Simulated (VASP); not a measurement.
The system is SiRh.

```
Si Rh
1.0
     5.54853    0.00000    0.00000
     0.00000    3.08801    0.00000
     0.00000    0.00000    6.38820
Si Rh
4 4
Direct
  0.18388 0.25000 0.44357
  0.81612 0.75000 0.55643
  0.68388 0.25000 0.05643
  0.31612 0.75000 0.94357
  0.00210 0.25000 0.79725
  0.99790 0.75000 0.20275
  0.50210 0.25000 0.70275
  0.49790 0.75000 0.29725
```

The cell comes from a database or a generator and needn't be the stable form of this composition.

```yaml
Program: VASP 6.6.1
Task: relaxation of cell and atoms
Functional: LDA
Potentials_or_basis: VASP PAW LDA potentials, release 64 (Si, Rh_pv)
Cutoff: 600 eV
k_mesh: 6 × 12 × 6
Occupations: gaussian, width 0.1 eV
Spin: no spin polarisation
```

At the start: pressure -6.4 GPa; volume 13.68 Å³/atom.

Problem. Where does the relaxation end?

Solution. Over 11 steps the energy falls by 8.4 meV/atom and the volume is 13.29 Å³/atom (-2.8 %); space group Pnma (No. 62, to 0.05 Å).

Step by step:
| step | energy change (eV) | largest force (eV/Å) | pressure (GPa) | volume (Å³) |
| --- | --- | --- | --- | --- |
| 1 | 0.0000 | 0.1833 | -6.37 | 109.45 |
| 2 | 0.1728 | 0.3169 | 14.47 | 101.06 |
| 3 | -0.0633 | 0.1206 | -0.10 | 106.50 |
| 4 | -0.0633 | 0.1224 | 0.06 | 106.44 |
| 5 | -0.0664 | 0.0357 | 0.05 | 106.38 |
| 6 | -0.0666 | 0.0327 | 0.04 | 106.35 |
| 7 | -0.0667 | 0.0157 | -0.09 | 106.40 |
| 8 | -0.0667 | 0.0133 | -0.10 | 106.41 |
| 9 | -0.0668 | 0.0110 | 0.12 | 106.31 |
| 10 | -0.0668 | 0.0109 | 0.06 | 106.33 |
| 11 | -0.0668 | 0.0033 | 0.03 | 106.35 |

Final structure:
```yaml
crystal:
  lattice:
    - [5.50532, 0.00000, 0.00000]
    - [0.00000, 3.05454, 0.00000]
    - [0.00000, 0.00000, 6.32420]
  atoms:
    - { symbol: Si, position: [0.18541, 0.25000, 0.44320] }
    - { symbol: Si, position: [0.81459, 0.75000, 0.55680] }
    - { symbol: Si, position: [0.68541, 0.25000, 0.05680] }
    - { symbol: Si, position: [0.31459, 0.75000, 0.94320] }
    - { symbol: Rh, position: [0.00336, 0.25000, 0.79807] }
    - { symbol: Rh, position: [0.99664, 0.75000, 0.20193] }
    - { symbol: Rh, position: [0.50336, 0.25000, 0.70193] }
    - { symbol: Rh, position: [0.49664, 0.75000, 0.29807] }
```

Cost: the LDA cell relaxation behind this (8 atoms in its input) took 55 min of wall time on one MPI rank of AMD EPYC 9R14 (Zen 4). Command: `mpirun -np 1 vasp_std > vasp.out`. The host was shared with other jobs, which can slow a run.
